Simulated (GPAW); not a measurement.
## NiO in GPAW: the effect of target pressure

NiO:

```
Ni O
1.0
     0.00000    2.08590    2.08590
     2.08590    0.00000    2.08590
     2.08590    2.08590    0.00000
Ni O
1 1
Direct
  0.00000 0.00000 0.00000
  0.50000 0.50000 0.50000
```

Alike in all runs:

- Program: GPAW 26.7.0
- Task: relaxation of cell and atoms
- Functional: PBEsol
- Potentials or basis: PAW data sets generated in the run's folder for this functional
- Cutoff: 800 eV
- Basis: pw
- k mesh: 9 × 9 × 9
- Occupations: fermi-dirac, width 0.05 eV
- Spin: collinear spin, ferromagnetic start
- Starting moments: [1.0, 0.0] μB

Each run relaxes the cell or the atoms first.

| target pressure | target pressure | relaxed volume (Å³/atom) | moment (μB) |
| --- | --- | --- | --- |
| 0 GPa | - | 8.87 | 1.09 |
| 2 GPa | 2 GPa | 8.79 | 1.06 |
| 5 GPa | 5 GPa | 8.68 | 1.03 |
| 10 GPa | 10 GPa | ? | ? |
| 20 GPa | 20 GPa | 8.22 | 0.93 |
| 30 GPa | 30 GPa | 7.98 | 0.88 |

Question: What does the run with target pressure 10 GPa give?

Answer: Relaxed volume 8.51 Å³/atom; moment 0.98 μB.

Worked out: In Murnaghan's law V^(-B') rises as a straight line in P. The other rows fit best with B' = 4.7, V0 = 8.87 Å³/atom and B0 = 219 GPa, which gives 8.51 Å³/atom at 10 GPa, against the run's 8.51. A parabola through the other rows of the moment, of slope -0.0079 μB per GPa there, gives 0.99 μB, against the run's 0.98.

Caveats: each step starts from the last one's moments, so a moment once lost doesn't come back; the stock nickel data set gives pressures a few GPa off other programs; the real-space grid changes only in steps as the cell moves; a cell with one magnetic atom can't hold antiferromagnetic order, which such compounds often take.

Cost: 6 timed runs behind this (PBEsol cell relaxation; inputs of 2 atoms) took 2.2 to 2.6 min of wall time each (median 2.3 min), on one thread of Arm Neoverse V1. The hosts were shared, so the times are rough.
